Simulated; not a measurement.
PbS: the effect of functional

PbS:

```
CELL_PARAMETERS angstrom
4.14352 0.00000 0.00000
-2.07176 3.58839 0.00000
0.00000 0.00000 3.83802
ATOMIC_POSITIONS crystal
Pb 0.00000 0.00000 0.00000
S 0.66667 0.33333 0.50000
```

Measurements of this composition are mostly on another form, of space group No. 225.

The cell isn't the ideal one: volume scaled by 1.04.

Alike in all runs:

| Item | Value |
| --- | --- |
| Program | unnamed code |
| Task | single point |
| Potentials or basis | all-electron LAPW, scalar-relativistic |
| Cutoff | 166 eV (chosen from the basis error) |
| Basis error allowed | 0.001 eV/atom |
| k mesh | 8 × 8 × 7 |
| Occupations | fermi-dirac, width 0.05 eV |
| Spin | no spin polarisation |

Task: One run gave: gap on the mesh 0.24 eV; pressure -5.8 GPa. Which functional did it use?
A. LDA
B. PBEsol
C. r2SCAN

Result: A.

```tsv
functional	gap on the mesh (eV)	pressure (GPa)
LDA	0.24	-5.8
PBEsol	0.28	-4.4
r2SCAN	0.49	-2.8
```

Caveats: spin-orbit coupling is left out, which as a rule narrows the gap of such compounds by several tenths of an eV; an odd mesh through Γ misses points on the zone boundary, where band edges often lie.

Wall times with 2 atoms in the input: LDA single point, 16 s; PBEsol single point, 16 s; r2SCAN single point, 19 s. They ran on one thread of Intel Xeon at 2.7 GHz. Each time covers all that its run computed. The hosts were shared, so the times are rough. The program was a development build.
